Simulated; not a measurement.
Crystal: CsAu.

```
Au Cs
1.0
     4.25800    0.00000    0.00000
     0.00000    4.25800    0.00000
     0.00000    0.00000    4.25800
Au Cs
1 1
Direct
  0.00000 0.00000 0.00000
  0.50000 0.50000 0.50000
```

```yaml
Program: an electronic-structure code
Task: single point
Functional: PBE
Potentials_or_basis: all-electron LAPW, scalar-relativistic
Cutoff: 123 eV (chosen from the basis error)
Basis_error_allowed: 0.001 eV/atom
k_mesh: 6 × 6 × 6
Occupations: fermi-dirac, width 0.05 eV
Spin: no spin polarisation
```

On this cell: pressure 1.0 GPa; largest force zero by symmetry; band gap on the k mesh 0.97 eV, indirect (least direct gap 1.58 eV).

The same run follows on a disturbed copy (atoms moved at random, drawn with an rms of 0.05 Å):

```
Au Cs
1.0
     4.25800    0.00000    0.00000
     0.00000    4.25800    0.00000
     0.00000    0.00000    4.25800
Au Cs
1 1
Direct
  0.99058 0.99502 0.00343
  0.50169 0.50580 0.48972
```

**Question.** What changes?

**Answer.** The energy moves by +1.8 meV/atom; pressure 1.0 GPa; largest force 0.083 eV/Å; band gap on the k mesh 0.99 eV, indirect (least direct gap 1.59 eV).

Forces on the atoms (eV/Å):
```
Au   0.045  0.043 -0.055
Cs  -0.045 -0.043  0.055
```

Caveats: spin-orbit coupling is left out, which moves the levels of the heavy elements.

A k mesh can miss the band edges.

Cost: of two timed runs behind this (PBE single point; inputs of 2 atoms), the shorter needed 16 s of wall time and the longer 1.7 min, on one thread of Intel Xeon at 2.5 GHz (Skylake/Cascade Lake). Launch command: `dft run input.yaml --threads 1 --pin off --max-ram 3072MiB --backend cpu --events-out ev --progress --plain --runs-dir out`. The hosts were shared with other jobs. The program was a development build.
